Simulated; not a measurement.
Runs of the program on Cu. It takes space group Fm-3m (No. 225, cubic). The conventional cell has a = 3.615 Å, b = 3.615 Å, c = 3.615 Å, α = 90.00°, β = 90.00°, γ = 90.00°. Cu (site symmetry m-3m) is surrounded by 12 Cu at 2.56 Å.

```csv
task,level,cell,cutoff (eV),smearing,gap on the mesh (eV),pressure (GPa),relaxed volume (Å³/atom)
single point,PBEsol,as given,295,gaussian 0.1 eV,none,-6.6,-
band structure,PBEsol,as given,295,fermi-dirac 0.05 eV,-,-6.6,-
relaxation of cell and atoms,PBEsol+D4,relaxed,-,fermi-dirac 0.05 eV,-,0.0,(b)
single point,PBE,as given,295,gaussian 0.017 eV,none,(a),-
relaxation of cell and atoms,RPBE+D3(BJ),relaxed,-,fermi-dirac 0.05 eV,-,0.0,9.74
single point,PBE,as given,295,gaussian 0.025 eV,none,1.6,-
band structure,BLYP,as given,295,fermi-dirac 0.05 eV,-,9.7,-
```

Alike in all rows: potentials or basis all-electron LAPW, scalar-relativistic; no spin polarisation; k mesh 13 × 13 × 13; basis error allowed 0.001 eV/atom.

Question: Fill in the values left out.

Answer: (a) 1.7; (b) 11.03.

Caveats: the volume moved by over 15 % (some runs); the volume moved by -18 % from the deposited cell, more than functionals usually miss (some runs).

A gap of «none» marks a metal or a gap under the smearing width.

Cost: 7 timed runs behind this took 6.4 to 26 s of wall time each (median 7.8 s), on one thread of Arm Neoverse V1 or Intel Xeon Platinum 8175M (Skylake/Cascade Lake). Of these: PBE single point (2 runs), 6.4 to 6.7 s each; RPBE+D3(BJ) cell relaxation, 26 s. Each time covers all that its run computed. The hosts were shared with other jobs. The program was a development build.
